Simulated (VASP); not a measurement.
The system is BaO2.

```
Ba O
1.0
    -1.90080    1.90080    3.38930
     1.90080   -1.90080    3.38930
     1.90080    1.90080   -3.38930
Ba O
1 2
Direct
  0.00000 0.00000 0.00000
  0.60930 0.60930 0.00000
  0.39070 0.39070 0.00000
```

- Program: VASP 6.6.1
- Task: relaxation of cell and atoms
- Functional: optB88-vdW
- Potentials or basis: VASP PAW PBE potentials, release 64 (Ba_sv, O)
- Cutoff: 600 eV
- k mesh: 10 × 10 × 10
- Occupations: fermi-dirac, width 0.05 eV
- Spin: no spin polarisation

At the start: pressure 4.1 GPa; volume 16.33 Å³/atom.

Where does the relaxation end?

Over 9 steps the energy falls by 10.0 meV/atom and the volume is 17.00 Å³/atom (+4.1 %); space group I4/mmm (No. 139, to 0.05 Å).

Step by step:
```csv
step,energy change (eV),largest force (eV/Å),pressure (GPa),volume (Å³)
1,0.0000,0.6124,4.10,48.98
2,0.0226,1.2825,-2.80,52.00
3,-0.0243,0.2982,0.95,50.19
4,-0.0296,0.0276,-0.22,51.15
5,-0.0297,0.0474,-0.14,51.08
6,-0.0299,0.0220,0.10,51.00
7,-0.0299,0.0333,0.12,50.98
8,-0.0301,0.0142,0.06,51.00
9,-0.0301,0.0078,0.06,51.00
```

Final structure:
```
Ba O
1.0
    -1.91916    1.91916    3.46146
     1.91916   -1.91916    3.46146
     1.91916    1.91916   -3.46146
Ba O
1 2
Direct
  0.00000 0.00000 0.00000
  0.60949 0.60949 0.00000
  0.39051 0.39051 0.00000
```

Caveat: the PAW data sets were made with another functional, which shifts forces and pressure a little.

Cost: the optB88-vdW cell relaxation behind this (3 atoms in its input) took 7.3 min of wall time on one MPI rank of Intel Xeon 6975P-C (Granite Rapids). The command was `mpirun -np 1 vasp_std > vasp.out`. The host was shared with other jobs, which can slow a run.
